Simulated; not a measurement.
A calculation with the unnamed code. Plane-wave DFT: an element X is put into a periodic supercell of the crystal below and the atoms relax. X is one of the candidates, and is told by the neutral defect's formation energy over the elements (uncorrected), its moments where the run had spin, and its relaxed neighbours, eight at most.

```
cell
1.0
     0.0000    2.0041    2.0041
     2.0041    0.0000    2.0041
     2.0041    2.0041    0.0000
Li F
1 1
Direct
  0.0000 0.0000 0.0000
  0.5000 0.5000 0.5000
```

- host atoms in supercell: 32
- functional: PBEsol
- wave cutoff: 420 eV
- k mesh: 2, 2, 2
- k shift: 0.5, 0.5, 0.5 mesh steps
- gaussian smearing: 0.02 eV
- start displacement: 0.03 angstrom
- electrons started on: no chosen atoms
- candidate elements: Ca, Sr, Ba, Gd, Yb, Lu
- found formation energy: 6.106 eV
- found largest move from host sites: 0.627 angstrom

```tsv
supercell vector	supercell times a (host cell vectors)	supercell times b (host cell vectors)	supercell times c (host cell vectors)
A	1	1	-3
B	-3	1	1
C	1	1	1
```

| change element | change kind | change place a (host cell vectors) | change place b (host cell vectors) | change place c (host cell vectors) |
| --- | --- | --- | --- | --- |
| X | on Li | 1 | 1 | 0 |

| found neighbour element | found neighbour distance (angstrom) |
| --- | --- |
| F | 2.105 |
| F | 2.113 |
| F | 2.114 |
| F | 2.292 |
| F | 2.296 |
| F | 2.334 |
| Li | 2.818 |
| Li | 2.852 |

Problem. Which element is X?

Solution. Lu.

Caveats: one random start near the defect, so other minima are possible; the supercell is small.

Cost: 5 timed runs behind this took 1.1 s to 2.3 min of wall time each (median 2.2 s), on 8 threads of Arm Neoverse N1. Of these: PBEsol single point (32 atoms), 1.6 s; PBEsol cell relaxation (2 atoms), 2.2 s; PBEsol phonon run, 3.2 s; PBEsol relaxation (32 atoms), 2.3 min. Launch command: `dft run input.yaml --threads 8 --pin off --max-ram 14336MiB --backend cpu --events-out ev --progress --plain --runs-dir out`. This isn't a like-for-like benchmark. The machines were shared, and the program was a development build.
